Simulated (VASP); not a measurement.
Input of a VASP 6.6.1 run:

File INCAR:

```
PREC     = Accurate       # precision mode
ENCUT    = 520            # plane-wave cutoff, eV
EDIFF    = 1E-6           # SCF threshold, eV
ISMEAR   = 0              # smearing method
SIGMA    = 0.15           # smearing width, eV
LREAL    = F              # projectors in reciprocal space
LASPH    = T              # aspherical terms in the spheres
NELM     = 100            # most SCF steps
ALGO     = Fast           # electronic algorithm
ISIF     = 2              # what is computed and relaxed
LWAVE    = F              # write WAVECAR
LCHARG   = T              # write CHGCAR
GGA      = PS             # functional
LELF     = T              # ELF
LVHAR    = T            
NBANDS   = 14             # bands
```

Contents of KPOINTS:

```
regular mesh
0
Gamma
  16 16 16
```

File POSCAR:

```
LiO2
1.0
    0.0000000000      2.3222254317      2.1854463537
    2.3222254317      0.0000000000      2.1854463537
    2.3222254317      2.3222254317      0.0000000000
Li O
1 2
Direct
    0.0000000000      0.0000000000      0.0000000000
    0.2500000000      0.2500000000      0.2500000000
    0.7500000000      0.7500000000      0.7500000000
```

Potentials or basis: VASP PAW PBE potentials, release 64 (Li_sv, O).

The run is started by

```bash
$ cat potpaw_PBE.64/Li_sv/POTCAR potpaw_PBE.64/O/POTCAR > POTCAR
$ mpirun -np 1 vasp_std > vasp.out
```

What does it give for the band gap on the k mesh?

None (metal or under the smearing width).

Caveat: an odd number of electrons without spin polarisation forces a metal; a magnetic or distorted state may lie lower.

The PBEsol single point behind this (3 atoms in its input) needed 48 s (wall time) on one MPI rank of Intel Xeon 6975P-C (Granite Rapids). The host was shared, so the time is rough.
